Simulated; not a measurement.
# ZrO2: V on a Zr site

These are results of DFT PBE, scalar-relativistic, plane waves, PAW, not measurements. Run with 420 eV cutoff, 2×2×2 k-mesh, shifted by half a step, Gaussian smearing of 0.01 eV, collinear spin.

Host crystal, relaxed:

```xyz
12
Lattice="5.3238 0.0000 0.0000 0.0000 5.0981 0.0000 0.0000 0.0000 5.1280" Properties=species:S:1:pos:R:3 pbc="T T T"
Zr    0.1629    3.7432    3.8455
Zr    2.8248    1.3549    3.8455
Zr    5.1609    1.3549    1.2815
Zr    2.4990    3.7432    1.2815
O     1.2032    2.3726    2.5716
O     1.9403    4.7665    3.1004
O     4.6022    0.3316    3.1004
O     3.8651    2.7255    2.5716
O     0.7216    4.7665    0.5364
O     4.1206    2.7255    0.0077
O     3.3835    0.3316    0.5364
O     1.4587    2.3726    0.0077
```

Supercell of 48 atoms, rows in host cell vectors: 1 -1 -1; -1 -1 1; -1 1 -1. Atoms relax at the host's cell, keeping the symmetry that the supercell leaves at the site. The cell is small, so energies carry finite-size errors of tenths of an eV. The host's Kohn–Sham gap is 3.85 eV. Atoms are taken from and returned to the elements' standard states. Charged cells are corrected for image charges with the computed static dielectric tensor (mean 29.0) and aligned with the host's potential at far atoms (alignment terms reach 0.27 eV; the program doubts the alignment in some charges, where it is up to 0.27 eV). No band-filling term is added, and the Fermi level counts from the host's valence band top.

Starting moments were lost in some runs.

Defect: V on a Zr site set at (0.031, 0.734, 0.750) of the host cell. Before relaxation its nearest neighbours are 1 O at 2.04 Å, 2 O at 2.14 Å, 1 O at 2.16 Å, 1 O at 2.18 Å, 1 O at 2.29 Å, 1 O at 2.30 Å.

| charge | E_f at the valence band top (eV) | over the neutral state (eV) | moment (μB) | largest move (Å) | atoms near the site |
| --- | --- | --- | --- | --- | --- |
| +1 | 2.34 | -1.73 | 0.00 | 0.45 | 1 O at 1.69 Å, 1 O at 1.82 Å, 1 O at 1.89 Å, 1 O at 1.93 Å, 1 O at 2.07 Å, 1 O at 2.31 Å, 1 O at 2.93 Å |
| 0 | 4.06 | 0.00 | 1.00 | 0.35 | 1 O at 1.73 Å, 1 O at 1.95 Å, 1 O at 1.96 Å, 1 O at 2.04 Å, 1 O at 2.17 Å, 1 O at 2.24 Å, 1 O at 2.91 Å |
| -1 | 6.28 | 2.22 | 2.00 | 0.16 | 1 O at 2.00 Å, 1 O at 2.03 Å, 1 O at 2.09 Å, 1 O at 2.11 Å, 1 O at 2.12 Å, 1 O at 2.18 Å, 1 O at 2.61 Å |

Among the charges computed the stable one is +1 at the valence band top, changing to 0 at 1.73 eV, changing to -1 at 2.22 eV.

Run times: 5 of the runs behind this took 4.7 s to 2.7 min of wall time each (median 19 s), on 1 to 4 threads of AMD EPYC 9R45 (Zen 5) or Arm Neoverse V2 (where recorded). For example: PBE single point, 19 s on 4 threads; PBE relaxation, 2.7 min on 4 threads. Launch command of the longest: `dft run input.yaml --threads 4 --pin off --max-ram 10240MiB --backend cpu --events-out ev --progress --plain --runs-dir out`. This isn't a like-for-like benchmark. Some machines were shared, so the times are rough. The program was a development build.
